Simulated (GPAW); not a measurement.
Runs of GPAW 26.7.0 on HfS2. The structure is trigonal, space group P-3m1 (No. 164). Conventional cell: a = 3.640 Å, b = 3.640 Å, c = 6.056 Å, α = 90.00°, β = 90.00°, γ = 120.00°. Hf (site symmetry -3m) has 6 S at 2.54 Å as nearest neighbours. Around S (site symmetry 3m) lie 3 Hf at 2.54 Å. The cell is a database's computed one.

```tsv
task	level	potentials or basis	U	cell	k mesh	cutoff (eV)	maxiter	hybrids on these orbitals	oneshot functional	optimizer	fmax	gap on the mesh (eV)	pressure (GPa)	largest force (eV/Å)
one-shot levels of the hybrid HSE06	PBE	GPAW PAW data sets (gpaw-data 1.2.1), pw	-	as given	5 × 5 × 3	500	150	["HSE06", "PBE0", "B3LYP"]	HSE06	-	-	(b)	2.1	0.23
single point	TB-mBJ	GPAW PAW data sets for LDA (gpaw-data 1.2.1), pw	-	as given	6 × 6 × 3	600	150	-	-	-	-	1.96	-	-
relaxation of cell and atoms	WC	PAW data sets generated in the run's folder for this functional, pw	-	relaxed to 2 GPa	6 × 6 × 3	600	150	-	-	BFGS	0.01 eV/Å	0.64	2.0	-
relaxation of cell and atoms	PW91+D4	PAW data sets generated in the run's folder for this functional, pw	-	relaxed	6 × 6 × 3	600	150	-	-	LBFGS	0.01 eV/Å	1.08	0.0	-
single point	RPBE+U	the program's PAW data sets (release 1.2.1) made for this functional, pw	Hf d U = 8 eV	volume scaled by 0.96	7 × 7 × 4	450	80	-	-	-	-	2.68	(c)	(a)
```

Alike in all rows: no spin polarisation; smearing fermi-dirac 0.05 eV.

Q: Estimate the missing entries.

A: (a) 2.07; (b) 1.30; (c) 20.5.

Caveats: spin-orbit coupling is left out, which moves the levels of the heavy elements; an odd mesh through Γ misses points on the zone boundary, where band edges often lie; this functional lacks dispersion, which binds the layers, so the pressure and a relaxed spacing across them are unreliable (some runs); the cutoff is short for stress and forces, so pressures can be off by a GPa or more (some runs); the real-space grid changes only in steps as the cell moves (some runs); energy and the plain gap are those of the semilocal run (some runs); the hybrids' values are one shot on its orbitals and mesh (some runs).

A k mesh can miss the band edges, and the runs leave out spin-orbit coupling on Hf.

Run times: 5 timed runs behind this (inputs of 3 atoms) needed 19 s to 6.9 min of wall time each (median 3.3 min), on one thread of Arm Neoverse V2 or Intel Xeon Platinum 8488C (Sapphire Rapids). Among them: RPBE+U single point, 19 s; TB-mBJ single point, 78 s; WC cell relaxation, 3.3 min; PW91+D4 cell relaxation, 5 min. This isn't a like-for-like benchmark. The hosts were shared, so the times are rough.
